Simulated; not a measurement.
Crystal: CeSb.

```
CELL_PARAMETERS angstrom
0.00000 3.19950 3.19950
3.19950 0.00000 3.19950
3.19950 3.19950 0.00000
ATOMIC_POSITIONS crystal
Ce 0.00000 0.00000 0.00000
Sb 0.50000 0.50000 0.50000
```

Alike in all runs: program unnamed; functional PBE; potentials or basis built-in PAW; cutoff 420 eV (not typed: the program's choice for these potentials); k mesh 7 × 7 × 7; occupations fermi-dirac, width 0.05 eV.

Starts and where they ended:

| start | free energy over the lowest (meV/atom) | net moment (μB) | site or absolute moments (μB) | gap |
| --- | --- | --- | --- | --- |
| collinear spin, ferromagnetic start of up to 1 μB | 0.0 | 0.87 | Ce +0.83; Sb -0.03 | none (metal or under the smearing width) |
| collinear spin, random start of up to 0.81 μB | 0.0 | -0.87 | Ce -0.83; Sb +0.03 | none (metal or under the smearing width) |
| no spin polarisation | 33.7 | - | - | none (metal or under the smearing width) |

Allowing spin polarisation gains 34 meV/atom. A still lower state may exist.

Caveats: without U or exact exchange the f levels are misplaced, which can close gaps and shift moments and volumes; the magnetic or orbital state may not be the lowest (some runs); spin-orbit coupling is left out, which moves the levels of the heavy elements (some runs).

Time and hardware: 3 timed runs behind this (PBE single point; inputs of 2 atoms) took 0.73 to 2.9 s of wall time each, on 2 threads of Intel Xeon 6975P-C (Granite Rapids). Launch command: `dft run input.yaml --threads 2 --pin off --max-ram 5632MiB --backend cpu --events-out ev --progress --plain --runs-dir out`. The hosts were shared, and the program was a development build.
